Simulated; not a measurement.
This input for LaAlGe was spoiled on purpose:

```yaml
crystal:
  lattice:
    - [-2.1862368831, 2.1862368831, 7.429803656]
    - [2.1862368831, -2.1862368831, 7.429803656]
    - [2.1862368831, 2.1862368831, -7.429803656]
  atoms:
    - { symbol: La, position: [0.7493983397, 0.7493983397, 0.0] }
    - { symbol: La, position: [0.4993983397, -0.0006016603, 0.5] }
    - { symbol: Al, position: [0.3328623739, 0.3328623739, 0.0] }
    - { symbol: Al, position: [0.0828623739, 0.5828623739, 0.5] }
    - { symbol: Ge, position: [0.1660392863, 0.1660392863, 0.0] }
    - { symbol: Ge, position: [0.9160392863, 0.4160392863, 0.5] }
basis:
  ecutwfc: 420
  ecutrho_ratio: 4
kpoints:
  mp_grid: { grid: [10, 10, 10] }
hamiltonian:
  xc: pbe
  hubbard: { sites: [{ species: Ge, l: g, u_eff: 30.0 }] }
scf:
  occupations: { method: gaussian, width: 0.05 }
  max_iter: 50
output:
  forces: true
  stress: true
magnetization:
  noncollinear: true
  spin_orbit: true
```

Launched as:
```sh
dft run input.yaml --threads 4 --pin off --max-ram 7168MiB --backend cpu --events-out ev --progress --plain --runs-dir out
```

Question: What is wrong with it?

Answer: A U on a shell that isn't there. Against the sound input: hamiltonian.hubbard: {"sites": [{"species": "Ge", "l": "g", "u_eff": 30.0}]} (the cap on iterations is only a precaution).

What the program printed:

```
Error: YAML parse error: error: line 20 column 12: hamiltonian.hubbard: unknown variant `g`, expected one of `s`, `p`, `d`, `f`
  --> <input>:20:12
   |
```

The input was refused before any iteration. Cost: 0.02 s on 4 threads of AMD EPYC 9R45 96-Core Processor (Zen 5) (shared host), peak memory 0.031 GiB. The run before the change (PBE with spin–orbit coupling, 420 eV, 10×10×10 mesh) gave:

```tsv
run	P (GPa)	gap on the mesh (eV)	cell moment (μB)	largest force component (eV/Å)
sound	0.0	metal	0.00 (no moment typed)	0.001
```

The chain of runs began from a cell as deposited in COD, expanded in volume.
